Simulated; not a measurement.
Na2S: distorted cells

The calculation used DFT PBE, scalar-relativistic, plane waves, PAW.

Cutoff 420 eV; k points 6×6×6 on the computed 3-atom cell (Γ-centred); Gaussian smearing, width 0.02 eV; no spin polarisation.

Reference cell:

```yaml
crystal:
  lattice:
    - [0.00000, 3.26300, 3.26300]
    - [3.26300, 0.00000, 3.26300]
    - [3.26300, 3.26300, 0.00000]
  atoms:
    - { symbol: Na, position: [0.25000, 0.25000, 0.25000] }
    - { symbol: Na, position: [0.75000, 0.75000, 0.75000] }
    - { symbol: S, position: [0.00000, 0.00000, 0.00000] }
```

Each variant moves atoms of this cell by the vectors given, if any (Å), and then applies a symmetric strain (tensor components, Cartesian axes). The reference cell isn't relaxed at this level. Energies are per atom at zero smearing, counted from the lowest variant. Pressure is positive in compression.

1. strain (xx yy zz yz xz xy, %) 1.54 1.54 1.54 0.00 0.00 0.00
2. strain (xx yy zz yz xz xy, %) 1.27 1.27 1.27 -2.00 -2.00 2.00; moves: Na1 (-0.042, -0.042, 0.042); Na2 (0.042, 0.042, -0.042)
3. strain (xx yy zz yz xz xy, %) -2.21 0.79 -2.21 -0.54 0.49 -0.54; moves: Na1 (-0.050, 0.093, -0.050); Na2 (0.006, 0.016, 0.006); S3 (0.044, -0.110, 0.044)
4. strain (xx yy zz yz xz xy, %) -0.19 -4.07 -2.32 -1.23 -1.14 -0.15; moves: Na1 (0.020, -0.009, 0.077); Na2 (0.009, -0.010, -0.043); S3 (-0.029, 0.019, -0.035)
5. strain (xx yy zz yz xz xy, %) 2.76 2.76 2.76 0.00 0.00 0.00
6. strain (xx yy zz yz xz xy, %) 1.23 1.23 1.23 0.00 0.00 0.00

(1) Order the variants by energy, lowest first.

(2) Order them by pressure, highest first.

## Answers

(1) 6 (0.0 meV/atom), 1 (0.8 meV/atom), 5 (7.1 meV/atom), 2 (13.1 meV/atom), 4 (27.2 meV/atom), 3 (30.1 meV/atom). Neighbours within 1 meV/atom are level.

(2) 4 (3.07 GPa), 3 (2.28 GPa), 2 (-0.09 GPa), 6 (-0.47 GPa), 1 (-0.70 GPa), 5 (-1.54 GPa).

Cost: 6 timed runs behind this (PBE single point; inputs of 3 atoms) took 2.5 to 12 s of wall time each (median 3.3 s), on one thread (processor not recorded). Launch command: `dft run input.yaml --threads 1 --pin off --max-ram 1331MiB --backend cpu --events-out ev --progress --plain --runs-dir out`. The program was a development build.
